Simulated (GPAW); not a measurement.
The system is InTe.

```
CELL_PARAMETERS angstrom
0.00000 3.08000 3.08000
3.08000 0.00000 3.08000
3.08000 3.08000 0.00000
ATOMIC_POSITIONS crystal
Te 0.50000 0.50000 0.50000
In 0.00000 0.00000 0.00000
```

| Quantity | Value |
| --- | --- |
| Program | GPAW 26.7.0 |
| Task | relaxation of cell and atoms |
| Functional | RPBE |
| Potentials or basis | the program's PAW data sets (release 1.2.1) made for this functional |
| Cutoff | 600 eV |
| Basis | pw |
| k mesh | 8 × 8 × 8 |
| Occupations | fermi-dirac, width 0.05 eV |
| Spin | no spin polarisation |

At the start: pressure 4.3 GPa; volume 29.22 Å³/atom.

Question: Where does the relaxation end?

Answer: Over 4 steps the energy falls by 36.5 meV/atom and the volume is 32.15 Å³/atom (+10.0 %); space group Fm-3m (No. 225, to 0.05 Å).

The path:
| step | energy change (eV) | largest force (eV/Å) | pressure (GPa) | volume (Å³) |
| --- | --- | --- | --- | --- |
| 1 | 0.0000 | 0.0000 | 4.28 | 58.44 |
| 2 | -0.0237 | 0.0000 | 3.40 | 59.42 |
| 3 | -0.0722 | 0.0000 | 0.35 | 63.74 |
| 4 | -0.0729 | 0.0000 | 0.04 | 64.29 |

Final structure:
```
Te In
1.0
     0.00000    3.17961    3.17961
     3.17961    0.00000    3.17961
     3.17961    3.17961    0.00000
Te In
1 1
Cartesian
  3.1796 3.1796 3.1796
  0.0000 0.0000 0.0000
```

Caveat: the real-space grid changes only in steps as the cell moves; the volume moved by +10 % from the deposited cell, more than functionals usually miss.

Run time: the RPBE cell relaxation behind this (2 atoms in its input) needed 84 s of wall time on one thread of Intel Xeon Platinum 8375C (Ice Lake). The host was shared, so the time is rough.
